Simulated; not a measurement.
## 4 guesses for ScCu and where they end

Theory: DFT PBE, scalar-relativistic, plane waves, PAW. Settings: cutoff 420 eV, Γ-centred meshes spaced at most about 0.3 Å⁻¹, and about 0.25 Å⁻¹ or finer for metals (2π included), Gaussian smearing. No spin polarisation in the final relaxations.

Each guess was relaxed in cell and atoms at zero pressure, within the symmetry of its start. These are static total energies at zero pressure. Coordination counts all near atoms (those within 1.25 times the shortest distance at each site; a plus sign parts nearer from farther groups).

| guess | made from | start group | V start (Å³/atom) | end group | V end (Å³/atom) | coordination at the end | gap on mesh (eV) | E over the lowest end (meV/atom) |
| --- | --- | --- | --- | --- | --- | --- | --- | --- |
| 1 | random cell | P-6m2 | 16.7 | P-6m2 | 19.6 | Sc 3+7, Cu 1+3 | 0 | 602 |
| 2 | random cell | P6/mmm | 15.8 | ? | ? | ? | ? | ? |
| 3 | CdTe type | F-43m | 17.6 | F-43m (zinc blende) | 25.1 | Sc 4, Cu 4 | 0 | 895 |
| 4 | a cell as deposited in COD | Pm-3m | 17.3 | Pm-3m (caesium chloride) | 17.3 | Sc 8+6, Cu 8+6 | 0 | 0 |

Guess 2 as it starts:

```
Sc Cu
1.0
     4.08980    0.00000    0.00000
    -2.04490    3.54187    0.00000
     0.00000    0.00000    4.36918
Sc Cu
2 2
Direct
  0.33333 0.66667 0.00000
  0.66667 0.33333 0.00000
  0.33333 0.66667 0.50000
  0.66667 0.33333 0.50000
```

Task: Fill in the missing row: what does this guess relax into, and where does it rank?

Result: It ends in space group P6/mmm (No. 191), with a = 4.672 Å, c = 5.082 Å, 24.0 Å³/atom and no gap. It lies 1.44 eV/atom over the lowest end, above guess 3 and so the highest of the set. Counting all near atoms, this end has Sc 5, Cu 5 and the lowest (guess 4) has Sc 8+6, Cu 8+6.

```cif
data_structure
_symmetry_space_group_name_H-M 'P 1'
_symmetry_Int_Tables_number 1
_cell_length_a 4.6720
_cell_length_b 4.6720
_cell_length_c 5.0817
_cell_angle_alpha 90.000
_cell_angle_beta 90.000
_cell_angle_gamma 120.000
_cell_volume 96.06
loop_
_atom_site_label
_atom_site_type_symbol
_atom_site_fract_x
_atom_site_fract_y
_atom_site_fract_z
_atom_site_occupancy
Sc1 Sc 0.33333 0.66667 0.00000 1
Sc2 Sc 0.66667 0.33333 0.00000 1
Cu1 Cu 0.33333 0.66667 0.50000 1
Cu2 Cu 0.66667 0.33333 0.50000 1
```

The zero of energy is the elements' standard structures at the same level; no fitted shifts are applied.

Task: Is the lowest end bound against the elements?

Result: Yes: its formation energy is −0.28 eV/atom. A negative formation energy is needed for stability but isn't enough: competing phases decide.

Cells relaxed within their symmetry can be saddle points. Some structure types and database cells were kept out of the candidates from the start, so a known form may be missing.

Time and hardware: 4 of the runs behind this (PBE cell relaxation; inputs of 2 to 4 atoms) took 19 s to 2.5 min of wall time each, on one thread of AMD EPYC 7R43 (Zen 3). Launch command: `dft run input.yaml --threads 1 --pin off --max-ram 2560MiB --backend cpu --events-out ev --progress --plain --runs-dir out`. The hosts were shared, and the program was a development build.
